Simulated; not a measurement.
# Strain response of ZrGeSe

Theory: DFT PBEsol, scalar-relativistic, plane waves, PAW. Run with 420 eV cutoff, 10×10×4 k-mesh, Gaussian smearing of 0.10 eV, no spin polarisation.

Reference structure (relaxed):

```
Zr Ge Se
1.0
     3.68056    0.00000    0.00000
     0.00000    3.68056    0.00000
     0.00000    0.00000    8.26831
Zr Ge Se
2 2 2
Direct
  0.00000 0.50000 0.26310
  0.50000 0.00000 0.73690
  0.00000 0.00000 0.00000
  0.50000 0.50000 0.00000
  0.00000 0.50000 0.61995
  0.50000 0.00000 0.38005
```

Deformation: c alone is stretched, the rest of the cell is held and the atoms relax, all within the symmetry that the strain leaves. Energies are extrapolated to zero smearing.

```
strain (%)  ΔE (meV/atom) a (Å) b (Å) c (Å)
      -4.5           27.0  3.681  3.681  7.896
      -3.0           11.4  3.681  3.681  8.020
      -1.5            2.7  3.681  3.681  8.144
      +0.0            0.0  3.681  3.681  8.268
      +1.5            2.1  3.681  3.681  8.392
      +3.0            7.9  3.681  3.681  8.516
      +4.5           16.1  3.681  3.681  8.640
```

(1) What stiffness (1/V) d²E/dε² at zero strain does a cubic fit over all points give?

Results:

(1) A cubic fit gives (1/V) d²E/dε² = 182 GPa at zero strain (the elastic constant along c at held a and b).

Wall-clock times with 6 atoms in the input, where recorded: PBEsol single point, 23 s on one thread of Arm Neoverse V1; PBEsol relaxation (6 runs), 59 to 90 s each on one thread of AMD EPYC 7R43 (Zen 3). Each time covers all that its run computed. The hosts were shared, and the program was a development build.
